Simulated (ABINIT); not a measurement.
# MoW (Cmmm) in ABINIT: notebook

The runs below take MoW through relaxation of cell and atoms, with PBEsol, r2SCAN.

All numbers are computed with ABINIT 10.8.3 (patched build); they aren't measurements. Logs are shortened: lines on timing, memory, paths and dates and some standing lists are left out, and cuts for length are marked. The log counts tension as positive stress, the text compression.

**1. Starting point**

The structure is orthorhombic, space group Cmmm (No. 65). Conventional cell: a = 3.159 Å, b = 4.469 Å, c = 4.487 Å, α = 90.00°, β = 90.00°, γ = 90.00°. W (site symmetry mmm) is surrounded by 4 W at 2.74 Å and 4 Mo at 2.74 Å. Around Mo (site symmetry mmm) lie 4 Mo at 2.74 Å and 4 W at 2.74 Å.

The cell comes from a database or a generator and needn't be the stable form of this composition.

**2. Relaxation of cell and atoms, PBEsol**

File run.abi:

```
pp_dirpath "./"
pseudos "W.GGA_PBE-JTH.xml, Mo.GGA_PBE-JTH.xml"

acell 3*1.0 Angstrom
rprim
     1.5792827000    -2.2342993900     0.0000000000
     1.5792827000     2.2342993900     0.0000000000
     0.0000000000     0.0000000000     4.4865940400
ntypat 2
znucl 74 42
natom 2
typat 1 2
xred
     0.5000000000     0.5000000000     0.5000000000
     0.0000000000     0.0000000000     0.0000000000
chkprim 0
chksymtnons 0
tolsym 1.0e-6

ecut 16.0
pawecutdg 32.0
pawxcdev 0
pawovlp -1

kptopt 1
ngkpt 10 10 6
nshiftk 1
shiftk 0.0 0.0 0.0

ixc -116133

nband 18
occopt 3
tsmear 0.05 eV

nstep 100
tolvrs 1.0e-9

iomode 3
prtwf 0
prtden 0
prteig 0
prtebands 0
enunit 2

ionmov 2
ntime 60
tolmxf 0.0005
optcell 2
dilatmx 1.08
ecutsm 0.5
```

Potentials or basis: JTH PAW PBE v2.0.

Run with:

```console
> abinit run.abi > log 2>&1
```

run.abo:

```text
.Version 10.8.3 of ABINIT
 Symmetries : space group Cm m m (# 65); Bravais oC (1-face-center ortho.)
================================================================================
 Values of the parameters that define the memory need of the present run
     intxc =       0    ionmov =       2      iscf =      17    lmnmax =      18
     lnmax =       6     mgfft =      36  mpssoang =       3    mqgrid =    3001
     natom =       2  nloc_mem =       2    nspden =       1   nspinor =       1
    nsppol =       1      nsym =       8    n1xccc =       1    ntypat =       2
    occopt =       3   xclevel =       2
       mpw =         840          nfft =       20736          nkpt =         124
 PAW method is used; the additional fine FFT grid is defined by:
   mgfftf=        48    nfftf =     43200
================================================================================
================================================================================

--------------------------------------------------------------------------------
------------- Echo of variables that govern the present computation ------------
--------------------------------------------------------------------------------
 -outvars: echo values of preprocessed input variables --------
            acell      1.8897261259E+00  1.8897261259E+00  1.8897261259E+00 Bohr
              amu      1.83850000E+02  9.59400000E+01
          chkprim           0
      chksymtnons           0
          dilatmx      1.08000000E+00
             ecut      1.60000000E+01 Hartree
           ecutsm      5.00000000E-01 Hartree
           enunit           2
           ionmov           2
                       outvar_i_n : Printing only first  50 k-points.
              ixc     -116133
                       outvar_i_n : Printing only first  50 k-points.
         kptrlatt       10    0    0      0   10    0      0    0    6
          kptrlen      5.08706038E+01
            natom           2
            nband          18
            ngfft          24      24      36
          ngfftdg          30      30      48
             nkpt         124
            nstep         100
             nsym           8
            ntime          60
           ntypat           2
                       prtocc : prtvol=0, do not print more k-points.
           occopt           3
          optcell           2
        pawecutdg      3.20000000E+01 Hartree
          pawovlp     -1.0000000000E+00
         pawxcdev           0
           prtden           0
        prtebands           0
           prteig           0
            prtwf           0
            rprim      1.5792827000E+00 -2.2342993900E+00  0.0000000000E+00
                       1.5792827000E+00  2.2342993900E+00  0.0000000000E+00
                       0.0000000000E+00  0.0000000000E+00  4.4865940400E+00
          spgroup          65
           tolmxf      5.00000000E-04
           tolsym      1.00000000E-06
           tolvrs      1.00000000E-09
           tsmear      1.83746611E-03 Hartree
            typat      1  2
           useylm           1
                       outvars : Printing only first  50 k-points.
           xangst      1.5792827000E+00 -1.3055173367E-17  2.2432970200E+00
                       0.0000000000E+00  0.0000000000E+00  0.0000000000E+00
            xcart      2.9844117784E+00 -2.4670702190E-17  4.2392169869E+00
                       0.0000000000E+00  0.0000000000E+00  0.0000000000E+00
             xred      5.0000000000E-01  5.0000000000E-01  5.0000000000E-01
                       0.0000000000E+00  0.0000000000E+00  0.0000000000E+00
            znucl       74.00000   42.00000

================================================================================

 chkinp: Checking input parameters for consistency.

================================================================================
== DATASET  1 ==================================================================

--- !DatasetInfo
iteration_state: {dtset: 1, }
dimensions: {natom: 2, nkpt: 124, mband: 18, nsppol: 1, nspinor: 1, nspden: 1, mpw: 840, }
cutoff_energies: {ecut:  16.0, pawecutdg:  32.0, }
electrons: {nelect:   2.80000000E+01, charge:   0.00000000E+00, occopt:   3.00000000E+00, tsmear:   1.83746611E-03, }
meta: {optdriver: 0, ionmov: 2, optcell: 2, iscf: 17, paral_kgb: 0, }
...

 Real(R)+Recip(G) space primitive vectors, cartesian coordinates (Bohr,Bohr^-1):
 R(1)=  2.9844118 -4.2222139  0.0000000  G(1)=  0.1675372 -0.1184213  0.0000000
[... 22 lines left out ...]
 Compensation charge density is not taken into account in XC energy/potential

- pspini: atom type   2  psp file is ./Mo.GGA_PBE-JTH.xml
 Pseudopotential format is: paw10
 basis_size (lnmax)=  6 (lmn_size= 18), orbitals=   0   0   1   1   2   2
 Spheres core radius: rc_sph= 2.20740211
 Shapefunction is SIN type: shapef(r)=[sin(pi*r/rshp)/(pi*r/rshp)]**2
 Radius for shape functions =  1.91008465
 Compensation charge density is not taken into account in XC energy/potential

   2.09383092E+03                                ecore*ucvol(ha*bohr**3)
--------------------------------------------------------------------------------

================================================================================

=== [ionmov= 2] Broyden-Fletcher-Goldfarb-Shanno method (forces)
================================================================================

--- Iteration: ( 1/60) Internal Cycle: (1/1)
--------------------------------------------------------------------------------

---SELF-CONSISTENT-FIELD CONVERGENCE--------------------------------------------
[... 476 lines left out ...]
 Difference of energy with previous step (new-old):
           Absolute (Ha)=-1.06010E-06
           Relative     =-7.68534E-09

 At Broyd/MD step   5, gradients are converged :
  max grad (force/stress) = 3.3845E-04 < tolmxf= 5.0000E-04 ha/bohr (free atoms)

================================================================================

 ----iterations are completed or convergence reached----

 Mean square residual over all n,k,spin=   71.054E-10; max=  74.367E-07
 reduced coordinates (array xred) for    2 atoms
       0.500000000000      0.500000000000      0.500000000000
       0.000000000000      0.000000000000      0.000000000000
 rms dE/dt=  0.0000E+00; max dE/dt=  0.0000E+00; dE/dt below (all hartree)
    1       0.000000000000      0.000000000000      0.000000000000
    2       0.000000000000      0.000000000000      0.000000000000

 cartesian coordinates (angstrom) at end:
    1      1.57464217472690    -0.00000000000000     2.22331465361902
    2      0.00000000000000     0.00000000000000     0.00000000000000

 cartesian forces (hartree/bohr) at end:
    1     -0.00000000000000    -0.00000000000000    -0.00000000000000
    2     -0.00000000000000    -0.00000000000000    -0.00000000000000
 frms,max,avg= 0.0000000E+00 0.0000000E+00   0.000E+00  0.000E+00  0.000E+00 h/b

 cartesian forces (eV/Angstrom) at end:
    1     -0.00000000000000    -0.00000000000000    -0.00000000000000
    2     -0.00000000000000    -0.00000000000000    -0.00000000000000
 frms,max,avg= 0.0000000E+00 0.0000000E+00   0.000E+00  0.000E+00  0.000E+00 e/A
 length scales=  5.147164353477  5.147164353477  8.402911574115 bohr
              =  2.723762074785  2.723762074785  4.446629307238 angstroms
 Fermi (or HOMO) energy (hartree) =   0.43419   Average Vxc (hartree)=  -0.48337
 Eigenvalues (hartree) for nkpt= 124  k points:
 kpt#   1, nband= 18, wtk=  0.00167, kpt=  0.0000  0.0000  0.0000 (reduced coord)
  -2.29021   -1.81284   -0.98213   -0.96059   -0.95193   -0.85616   -0.84322   -0.83631
   0.11258    0.22160    0.30137    0.38305    0.38361    0.38407    0.47627    0.49347
   0.49729    0.51674
      occupation numbers for kpt#   1
   2.00000    2.00000    2.00000    2.00000    2.00000    2.00000    2.00000    2.00000
   2.00000    2.00000    2.00000    2.00000    2.00000    2.00000    0.00000    0.00000
   0.00000    0.00000
 prteigrs : prtvol=0 or 1, do not print more k-points.

 Fermi (or HOMO) energy (eV) =  11.81482   Average Vxc (eV)= -13.15310
 Eigenvalues (   eV  ) for nkpt= 124  k points:
 kpt#   1, nband= 18, wtk=  0.00167, kpt=  0.0000  0.0000  0.0000 (reduced coord)
 -62.31989  -49.32977  -26.72509  -26.13906  -25.90335  -23.29722  -22.94519  -22.75702
   3.06351    6.02999    8.20059   10.42333   10.43845   10.45118   12.95986   13.42802
  13.53183   14.06110
 prteigrs : prtvol=0 or 1, do not print more k-points.

--- !EnergyTerms
iteration_state     : {dtset: 1, itime: 5, icycle: 1, }
comment             : Components of total free energy in Hartree
kinetic             :  1.64629010041216E+01
hartree             :  1.99637028482175E+01
xc                  : -1.14638545142862E+01
Ewald energy        : -1.19998012786248E+02
psp_core            :  9.96932845324041E+00
local_psp           : -6.46870792303781E+01
PAW spherical_terms :  1.18159874197950E+01
internal            : -1.37937026805538E+02
'-kT*entropy'       : -4.00103153083899E-04
total_energy        : -1.37937426908691E+02
total_energy_eV     : -3.75346860138917E+03
...

--- !EnergyTermsDC
iteration_state     : {dtset: 1, itime: 5, icycle: 1, }
comment             : '"Double-counting" decomposition of free energy'
band_energy         : -1.54068492406163E+01
Ewald energy        : -1.19998012786248E+02
psp_core            :  9.96932845324041E+00
xc_dc               : -2.21123024369213E+01
PAW spherical_terms :  9.61080728354170E+00
internal            : -1.37937028727004E+02
'-kT*entropy'       : -4.00103153083899E-04
total_energy_dc     : -1.37937428830157E+02
total_energy_dc_eV  : -3.75346865367491E+03
...

--- !EnergyTermsWithPAWCore
iteration_state     : {dtset: 1, itime: 5, icycle: 1, }
comment             : 'Components of total free energy, including PAW core contributions'
Total energy        : -2.01851322016182E+04
Total energy DC     : -2.01851322035396E+04
Total energy (eV)   : -5.49265428764420E+05
Total energy DC (eV): -5.49265428816706E+05
...

 Cartesian components of stress tensor (hartree/bohr^3)
  sigma(1 1)= -7.94050867E-07  sigma(3 2)=  0.00000000E+00
  sigma(2 2)= -3.38449571E-06  sigma(3 1)=  0.00000000E+00
  sigma(3 3)= -8.75509561E-07  sigma(2 1)=  0.00000000E+00

-Cartesian components of stress tensor (GPa)         [Pressure=  4.9565E-02 GPa]
- sigma(1 1)= -2.33617831E-02  sigma(3 2)=  0.00000000E+00
- sigma(2 2)= -9.95753015E-02  sigma(3 1)=  0.00000000E+00
- sigma(3 3)= -2.57583806E-02  sigma(2 1)=  0.00000000E+00

== END DATASET(S) ==============================================================
================================================================================

 -outvars: echo values of variables after computation  --------
            acell      5.1471643535E+00  5.1471643535E+00  8.4029115741E+00 Bohr
           etotal     -1.3793742883E+02
            fcart     -0.0000000000E+00 -0.0000000000E+00 -0.0000000000E+00
                      -0.0000000000E+00 -0.0000000000E+00 -0.0000000000E+00
            rprim      5.7811296710E-01 -8.1595673738E-01  0.0000000000E+00
                       5.7811296710E-01  8.1595673738E-01  0.0000000000E+00
                       0.0000000000E+00  0.0000000000E+00  1.0000000000E+00
           strten     -7.9405086719E-07 -3.3844957057E-06 -8.7550956116E-07
                       0.0000000000E+00  0.0000000000E+00  0.0000000000E+00
           xangst      1.5746421747E+00 -1.1742071066E-17  2.2233146536E+00
                       0.0000000000E+00  0.0000000000E+00  0.0000000000E+00
             xred      5.0000000000E-01  5.0000000000E-01  5.0000000000E-01
                       0.0000000000E+00  0.0000000000E+00  0.0000000000E+00
 Calculation completed.
```

It took 3.5 min on 1 thread of Arm Neoverse V2, shared host; peak memory 0.16 GiB.

What came out:

| Quantity | Value |
| --- | --- |
| Free energy | -3753.4687 eV |
| Relaxed volume | 15.56 Å³/atom |
| Relaxed cell | a = 2.724 Å, b = 2.724 Å, c = 4.447 Å, α = 90.00°, β = 90.00°, γ = 109.36° |
| Space group after relaxing (to 0.05 Å) | Cmmm (No. 65) |
| Energy gained by relaxing | 4.5 meV/atom |
| Ionic steps | 5 |
| Pressure after relaxing | 0.0 GPa |
| Band gap on the k mesh | none (metal or under the smearing width) |
| Valence electrons inside the program's atomic spheres | W 11.76; Mo 11.30 |

Stress tensor (GPa, compression positive):
```
0.02 0.00 0.00
0.00 0.10 0.00
0.00 0.00 0.03
```

Step by step:
```tsv
step	energy change (eV)	largest force (eV/Å)	pressure (GPa)	volume (Å³)
1	0.0000	0.0000	-4.96	31.66
2	-0.0086	0.0000	-0.56	31.19
3	-0.0088	0.0000	0.07	31.12
4	-0.0089	0.0000	0.14	31.11
5	-0.0089	0.0000	0.05	31.12
```

Final structure:
```xyz
2
Lattice="1.5746 -2.2225 0.0000 1.5746 2.2225 0.0000 0.0000 0.0000 4.4466" Properties=species:S:1:pos:R:3 pbc="T T T"
W     1.5746    0.0000    2.2233
Mo    0.0000    0.0000    0.0000
```

Levels at points of the mesh, in eV from the Fermi level:
| k point | band 12 | band 13 | band 14 | band 15 | band 16 | band 17 |
| --- | --- | --- | --- | --- | --- | --- |
| (0.00, 0.00, 0.00) | -1.39 | -1.38 | -1.36 | 1.15 | 1.61 | 1.72 |
| (0.50, 0.00, 0.00) | -3.16 | -2.13 | -1.96 | 1.19 | 1.91 | 2.37 |
| (0.50, 0.50, 0.00) | -3.60 | 1.14 | 1.88 | 2.68 | 4.22 | 4.59 |
| (0.00, 0.00, 0.50) | -2.63 | -1.85 | -1.72 | 0.94 | 1.04 | 1.63 |
| (0.50, 0.00, 0.50) | -3.56 | 0.96 | 1.30 | 1.60 | 1.91 | 2.65 |
| (0.50, 0.50, 0.50) | -3.58 | -0.96 | -0.62 | 0.13 | 0.25 | 4.33 |

Caveat: the PAW data sets were made with another functional, which shifts forces and pressure a little. The run has no spin-orbit coupling, so splittings on W are missing.

**3. Relaxation of cell and atoms, r2SCAN**

Changes to run.abi since step 2:

```diff
@@ -19,5 +19,4 @@
 
-ecut 16.0
-pawecutdg 32.0
-pawxcdev 0
+ecut 19.0
+pawecutdg 38.0
 pawovlp -1
@@ -25,3 +24,3 @@
 kptopt 1
-ngkpt 10 10 6
+ngkpt 6 6 4
 nshiftk 1
@@ -29,3 +28,5 @@
 
-ixc -116133
+ixc -497498
+usekden 1
+pawxcdev 0
 
@@ -36,3 +37,3 @@
 nstep 100
-tolvrs 1.0e-9
+tolvrs 1.0e-7
 
@@ -47,3 +48,3 @@
 ntime 60
-tolmxf 0.0005
+tolmxf 5.0e-5
 optcell 2
```

Potentials or basis: JTH PAW PBE v2.0.

Run with:

```console
> abinit run.abi > log 2>&1
```

It took 4.4 min on 1 thread of Arm Neoverse V2, shared host; peak memory 0.14 GiB.

The run converged. Its results:

```
Free energy                                           : -2196.5485 eV
Relaxed volume                                        : 15.81 Å³/atom
Relaxed cell                                          : a = 2.730 Å, b = 2.730 Å, c = 4.496 Å, α = 90.00°, β = 90.00°, γ = 109.27°
Space group after relaxing (to 0.05 Å)                : Cmmm (No. 65)
Energy gained by relaxing                             : 0.2 meV/atom
Ionic steps                                           : 7
Pressure after relaxing                               : 0.0 GPa
Band gap on the k mesh                                : none (metal or under the smearing width)
Valence electrons inside the program's atomic spheres : W 11.72; Mo 11.27
```

Step by step:
```csv
step,energy change (eV),largest force (eV/Å),pressure (GPa),volume (Å³)
1,0.0000,0.0000,-0.34,31.66
2,-0.0003,0.0000,-0.03,31.63
3,-0.0004,0.0000,0.13,31.61
4,-0.0004,0.0000,0.05,31.62
5,-0.0004,0.0000,0.00,31.63
6,-0.0004,0.0000,-0.01,31.63
7,-0.0004,0.0000,0.00,31.63
```

Final structure:
```
CELL_PARAMETERS angstrom
1.57999 -2.22612 0.00000
1.57999 2.22612 0.00000
0.00000 0.00000 4.49585
ATOMIC_POSITIONS crystal
W 0.50000 0.50000 0.50000
Mo 0.00000 0.00000 0.00000
```

Levels at points of the mesh, in eV from the Fermi level:
```
           k point  band 10  band 11  band 12  band 13  band 14  band 15  band 16  band 17  band 18
(0.00, 0.00, 0.00)    -5.83    -3.60    -1.38    -1.32    -1.22     1.01     1.91     2.08     2.59
(0.50, 0.00, 0.00)    -4.22    -3.27    -3.17    -2.17    -1.94     1.45     2.20     2.67     3.52
(0.50, 0.50, 0.00)    -5.73    -5.68    -3.55     1.17     2.06     2.93     4.42     4.63     4.72
(0.00, 0.00, 0.50)    -5.70    -2.63    -2.61    -1.89    -1.71     1.06     1.34     1.80     2.04
(0.50, 0.00, 0.50)    -5.69    -3.61    -3.57     0.90     1.31     1.88     2.22     2.95     3.36
(0.50, 0.50, 0.50)    -4.57    -3.58    -3.50    -0.92    -0.53     0.23     0.40     4.52     6.00
```

Caveat: the k mesh is coarse (spacing up to 0.41 Å⁻¹), so the values aren't converged; totals of a meta-GGA on PAW files have another zero than those of a GGA; the PAW data sets were made with another functional, which shifts forces and pressure a little.
